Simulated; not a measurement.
# SrGaSiH, settings compared

Launch command:

```bash
dft run input.yaml --threads 1 --pin off --max-ram 2560MiB --backend cpu --events-out ev --progress --plain --runs-dir out
```

input.yaml:

```yaml
crystal:
  lattice:
    - [4.22936553, 0.0, 0.0]
    - [-2.11468276, 3.66273698, 0.0]
    - [0.0, 0.0, 5.05178984]
  atoms:
    - { symbol: Sr, position: [0.0, 0.0, 0.0] }
    - { symbol: Ga, position: [0.6667, 0.3333, 0.5494] }
    - { symbol: H, position: [0.6667, 0.3333, 0.9031] }
    - { symbol: Si, position: [0.3333, 0.6667, 0.4444] }
  symmetry: { tolerance: 0.0003 }
kpoints:
  mp_grid: { grid: [5, 5, 4], shift: [0, 0, 0] }
magnetization:
  spin_polarized: false
scf:
  occupations: { method: fermi_dirac }
hamiltonian:
  pseudopotentials: { kind: paw }
  xc: r2scan
basis:
  ecutwfc: 500
output:
  forces: true
  stress: true
  eigenvalues: true
relax:
  max_steps: 40
  cell: {}
```

Origin of the cell: a database entry, scaled a little.

The smearing width isn't typed, so it takes its default of 0.1 eV.

Output of this run (shortened):

```
Warning: the atoms were moved onto the symmetric positions of the space group found under crystal.symmetry.tolerance 3.0e-4 (fractional; no operation is sought that the atoms, as they stand i […]
Pseudopotentials: kind: paw
Pseudopotential: Sr, paw, valence charge 10, recommended cutoff 500 eV (meta_gga), Sr.paw
Pseudopotential: Ga, paw, valence charge 13, recommended cutoff 500 eV (meta_gga), Ga.paw
Pseudopotential: H, paw, valence charge 1, recommended cutoff 500 eV (meta_gga), H.paw
Pseudopotential: Si, paw, valence charge 4, recommended cutoff 500 eV (meta_gga), Si.paw
Functional definition: r2SCAN
  exchange = r2scan_x(k0 = k0, k1 = k1, a1 = a1)
  correlation = r2scan_c
Crystal: 4 atoms, lattice volume = 78.258 Å³
Basis set: ecut = 500 eV, 1981 PW (Γ), exchange–correlation on 128×128×160 points (64 copies of the dense FFT grid, shifted against one another)
[… 15 lines left out …]
Initial density: superposition of atomic densities (neutral atoms: chi_scale 0, normalization atom), corrected by the library's trained network
Functional: x = r2scan, c = r2scan; τ floored in thin density (d = 2e-4 eV/Å³)
SCF iter   1: F=—  HF=-8002.332313 eV  Δρ=6.25e-3  dr2=2.71e-2  dr2_τ=1.16e-2
SCF iter   2: F=—  HF=-8002.383026 eV  Δρ=2.58e-3  dr2=5.16e-3  dr2_τ=1.60e-4
SCF iter   3: F=—  HF=-8002.382335 eV  Δρ=1.75e-3  dr2=2.16e-3  dr2_τ=6.53e-5
SCF iter   4: F=—  HF=-8002.382411 eV  Δρ=6.56e-4  dr2=3.79e-4  dr2_τ=8.26e-6
SCF iter   5: F=—  HF=-8002.382410 eV  Δρ=1.42e-4  dr2=2.12e-5  dr2_τ=4.80e-7
SCF iter   6: F=—  HF=-8002.382410 eV  Δρ=2.67e-5  dr2=6.93e-7  dr2_τ=1.21e-8
SCF iter   7: F=-8002.382410 eV  HF=-8002.382410 eV  Δρ=4.05e-6  dr2=1.48e-8  dr2_τ=7.34e-10
relax step   1: F+E_penalty+E_count = -8002.382410 eV  Δ(F+E_penalty+E_count) = +0.000e0 eV  max|allowed force component| = 2.011e-1 eV/Å  Δτ_max = 0.0000 Å  P = -2.630 GPa  Ω = 78.258 Å³  (7 […]
relax step   2: F+E_penalty+E_count = -8002.397463 eV  Δ(F+E_penalty+E_count) = -1.505e-2 eV  max|allowed force component| = 2.802e-1 eV/Å  Δτ_max = 0.0378 Å  P = +1.286 GPa  Ω = 72.913 Å³  e […]
relax step   3: F+E_penalty+E_count = -8002.408191 eV  Δ(F+E_penalty+E_count) = -1.073e-2 eV  max|allowed force component| = 2.533e-1 eV/Å  Δτ_max = 0.0599 Å  P = +0.131 GPa  Ω = 74.718 Å³  e […]
relax step   4: F+E_penalty+E_count = -8002.414487 eV  Δ(F+E_penalty+E_count) = -6.296e-3 eV  max|allowed force component| = 5.881e-2 eV/Å  Δτ_max = 0.0399 Å  P = -0.287 GPa  Ω = 75.091 Å³  e […]
relax step   5: F+E_penalty+E_count = -8002.415233 eV  Δ(F+E_penalty+E_count) = -7.457e-4 eV  max|allowed force component| = 3.557e-2 eV/Å  Δτ_max = 0.0166 Å  P = +0.009 GPa  Ω = 74.671 Å³  e […]
relax step   6: F+E_penalty+E_count = -8002.415464 eV  Δ(F+E_penalty+E_count) = -2.312e-4 eV  max|allowed force component| = 4.213e-3 eV/Å  Δτ_max = 0.0054 Å  P = +0.007 GPa  Ω = 74.767 Å³  e […]
relax step   7: F+E_penalty+E_count = -8002.414831 eV  Δ(F+E_penalty+E_count) = +6.327e-4 eV  max|allowed force component| = 4.270e-3 eV/Å  Δτ_max = 0.0000 Å  P = +0.001 GPa  Ω = 74.767 Å³  stress off target by 6.98e-3 GPa […]
SCF 7 converged in 7 iterations: F = -8002.414831 eV  dr2 = 1.10e-12
basis re-selected at this cell: Δ(F+E_penalty+E_count) = +6.327e-4 eV, ΔP = -0.006 GPa vs the last step (what re-selecting the basis moved, of the pressure what is left beyond the Pulay corre […]
SCF converged after 7 iterations
Free energy (F): -8002.414831 eV
Harris-Foulkes:  -8002.414831 eV  (|F-HF|=6.37e-12)
Internal energy: -8002.413767 eV  (E = F + TS)
E sigma→0 (E₀):  -8002.414299 eV
Entropy (-TS):   -0.001064 eV (-0.266 meV/atom)
Fermi energy:    8.280728 eV
--- Per-component energies (eV) ---
  E_band       = -154.107858
  E_kinetic    = 415.537780
  E_local      = -2849.387090  (includes V_loc(G=0)·N_el)
  E_nonlocal   = 652.772812
  E_hartree    = 1189.834733
  E_xc         = -287.439537
  E_vxc        = -300.582087  (∫ρ·V_xc dr)
  E_paw        = -5237.984811  (= ΣΔE_a)
  E_vpaw       = -467.041003  (= ΣTr[D̂ρ^β])
  E_aug_tail   = -0.000481  (compensation charges beyond the density's cutoff)
  E_vtau       = 14.922729  (kinetic-family band-sum trace: ∫τ·v_τ [+ j·A + Jᵃ·Aᵃ] dr)
  E_ewald      = -1884.871635
  E_core_change = -0.875539  (= ΣΔE_core)
  E_smearing   = -0.001064  (= −TS)
  Σ components = -8002.414831   (vs F -8002.414831, Δ=0.00e0)
--- Forces (eV/Å), atoms counted from 1 ---
  atom   1  Sr    -0.000000    -0.000000    -0.000353
  atom   2  Ga     0.000000    -0.000000    -0.001096
  atom   3  H     -0.000000     0.000000     0.004270
  atom   4  Si    -0.000000    -0.000000    -0.002820
  max |Σ_I F_I| component: 2.66e-7 eV/Å
--- Stress (GPa, compression-positive) ---
       -0.001937      -0.000000      -0.000000
       -0.000000      -0.001937      -0.000000
       -0.000000      -0.000000       0.006979
  P = ⅓ Tr σ = 0.0010 GPa (0.010 kbar)
--- Relaxed structure (6 steps of the walk, 6 accepted, 1 SCFs on fresh bases) ---
  F+E_penalty+E_count = -8002.414831 eV   max|allowed force component| = 4.270e-3 eV/Å   (the final SCF, on the basis selected at the relaxed cell)
  cell:  # Å, volume = 74.7669 Å³
    - [4.168666, -2.845e-9, 0.0]
    - [-2.084333, 3.610170, 0.0]
    - [0.0, 0.0, 4.968036]
  atoms:
    - { symbol: Sr, position: [-1.387e-17, 0.0, -6.863e-7] }
    - { symbol: Ga, position: [0.666667, 0.333333, 0.549865] }
    - { symbol: H, position: [0.666667, 0.333333, 0.899417] }
    - { symbol: Si, position: [0.333333, 0.666667, 0.447618] }
```

The same input was run again with these changes:

1. `scf.convergence.dr2_threshold` default → 1.0e-06; `basis.ecutwfc` 500 → "14.7 Ry"; `basis.xc_grid` default → 1
2. `scf.eigensolver.kind` default → davidson
3. `kpoints.mp_grid.grid` [5, 5, 4] → [6, 6, 5]
4. `scf.occupations.method` fermi_dirac → methfessel_paxton; `scf.occupations.width` default → 0.005; `magnetization` { spin_polarized: false } → { spin_polarized: true } (starts: ferro); typed moments: Sr1 2, Ga2 1, H3 1, Si4 1

```tsv
run	end	SCF iterations	volume (Å³/atom)	max force component (eV/Å)	moment (μB)	ΔE(σ→0) (meV/atom)
base	converged	45	18.69	0.004	–	0
1	converged	140	18.82	0.030	–	2331.94
2	converged	44	18.69	0.004	–	0.00
3	converged	44	18.71	0.002	–	-5.13
4	converged	85	18.69	0.004	0.00	-0.09
```

Energies are compared only where functional, datasets, charge and starting cell are the same.

Not properties of the system: run 1 (too coarse or loose: `basis.ecutwfc` = "14.7 Ry").

Caveats of the base run: the relaxation held the start's symmetry, so the end may be a saddle point.

Run 1: the SCF threshold is loose for forces; the cutoff lies below the datasets' advice.
Run 4: a starting moment was lost.

The base run ran for 43 s on 1 thread of Intel(R) Xeon(R) Platinum 8488C (Sapphire Rapids), on a shared host, peak memory 0.57 GiB, from the program's own first density.
